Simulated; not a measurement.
CaAs2Pd2:

```
Pd As Ca
1.0
    -2.15490    2.15490    5.11336
     2.15490   -2.15490    5.11336
     2.15490    2.15490   -5.11336
Pd As Ca
2 2 1
Cartesian
  2.1549 0.0000 2.5567
  0.0000 2.1549 2.5567
  0.0000 0.0000 6.3432
  0.0000 0.0000 3.8836
  0.0000 0.0000 0.0000
```

The cell is a database's computed one.

| Quantity | Value |
| --- | --- |
| Program | unnamed code |
| Task | relaxation of cell and atoms |
| Functional | revPBE |
| Dispersion | D3(BJ) |
| Potentials or basis | built-in PAW |
| Cutoff | 420 eV (not typed: the program's choice for these potentials) |
| k mesh | 9 × 9 × 9 |
| Occupations | fermi-dirac, width 0.05 eV |
| Spin | no spin polarisation |

At the start: volume 19.00 Å³/atom.

Problem. How do energy, volume and symmetry change on relaxing?

Solution. It ends after 7 steps and the volume is 18.14 Å³/atom (-4.5 %); space group I4/mmm (No. 139, to 0.05 Å).

Step by step:
| step | energy change (eV) | largest force (eV/Å) | volume (Å³) |
| --- | --- | --- | --- |
| 1 | 0.0000 | 0.0826 | 94.98 |
| 2 | -0.0577 | 0.1826 | 90.29 |
| 3 | -0.0599 | 0.0244 | 90.76 |
| 4 | -0.0601 | 0.0010 | 90.73 |
| 5 | -0.0589 | 0.0008 | 90.73 |
| 6 | -0.0590 | 0.0005 | 90.72 |
| 7 | -0.0590 | 0.0005 | 90.72 |

Final structure:
```
Pd As Ca
1.0
    -2.11168    2.11168    5.08637
     2.11168   -2.11168    5.08637
     2.11168    2.11168   -5.08637
Pd As Ca
2 2 1
Direct
  0.25000 0.75000 0.50000
  0.75000 0.25000 0.50000
  0.61781 0.61781 0.00000
  0.38219 0.38219 0.00000
  0.00000 0.00000 0.00000
```

Caveat: the plane-wave basis is chosen anew once the cell has moved, so the energies of steps on either side of that aren't comparable; the PAW data sets come from PBE, with cores solved anew for the run's functional, which leaves a small shift of forces and pressure.

Time and hardware: the revPBE+D3(BJ) cell relaxation behind this (5 atoms in its input) took 27 s of wall time on 2 threads of Intel Xeon 6975P-C (Granite Rapids), with a peak memory of 0.64 GiB. Launch command: `dft run input.yaml --threads 2 --pin off --max-ram 5632MiB --backend cpu --events-out ev --progress --plain --runs-dir out`. The host was shared with other jobs. The program was a development build.
